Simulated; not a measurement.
**Property card for FeCO3**

These are results of an electronic-structure code, DFT r2SCAN, scalar-relativistic, plane waves, PAW, not measurements.

Plane waves to 500 eV, a k mesh through Γ of 12×12×12 on the computed 10-atom cell and Gaussian smearing (0.02 eV); collinear spin from starting moments 3.84 3.84 0 0 0 0 0 0 0 0 μB.

The structure is relaxed at this level of theory with its symmetry kept. Whether it is the stable form of this composition wasn't checked.

```
Fe C O
1.0
     2.37123    1.36903    4.93893
    -2.37123    1.36903    4.93893
     0.00000   -2.73806    4.93893
Fe C O
2 2 6
Cartesian
  0.0000 0.0000 0.0000
  0.0000 0.0000 7.4084
  0.0000 0.0000 3.7042
  0.0000 0.0000 11.1126
  -1.0858 1.3690 8.6431
  -0.6427 -1.6248 8.6431
  1.7285 0.2558 8.6431
  1.0858 -1.3690 6.1737
  0.6427 1.6248 6.1737
  -1.7285 -0.2558 6.1737
```

Task: Formation energy from the elements' standard states (uncorrected)?

Result: -1.403 eV/atom.

Task: Generalised Kohn–Sham band gap?

Result: 0.47 eV, indirect from (-0.094, -0.073, 0.177) to (-0.094, -0.094, 0.250) (the valley at (0.205, -0.205, 0.000) lies within 0.03 eV, so the order isn't resolved).

Task: Löwdin character of the top 1 eV of the valence band?

Result: Fe 3d 93 %.

Task: Löwdin character of the lowest 1 eV of the conduction band?

Result: Fe 3d 92 %.

Task: Electron masses at the edge by Cartesian direction of the standard setting (m_e; degenerate bands sorted by energy; no spin-orbit coupling)?

Result: x: 8.7; y: 1.7; z: 5.4.

Task: Hole masses at the edge by Cartesian direction of the standard setting (m_e; degenerate bands sorted by energy; no spin-orbit coupling)?

Result: x: over 30; y: 5.4; z: 4.1.

Task: Bader charges (e)?

Result: Fe (2 in the cell) 1.53, C (2 in the cell) 2.37, O (6 in the cell) -1.30.

Task: Total moment?

Result: 8.00 μB per cell.

Task: Site moments (μB; atoms counted from 1 over the whole cell)?

Result: Fe (atom 1) 3.49, Fe (atom 2) 3.49, O (atom 5) 0.05, O (atom 6) 0.05, O (atom 7) 0.05, O (atom 8) 0.05, O (atom 9) 0.05, O (atom 10) 0.05.

The state reached may not be the lowest one. The run saw a state lower than the one given here.

Only this magnetic start was tried.

Cost: 3 runs of about 16 core-minutes in all, on AMD EPYC 9R45 (Zen 5) (shared hosts).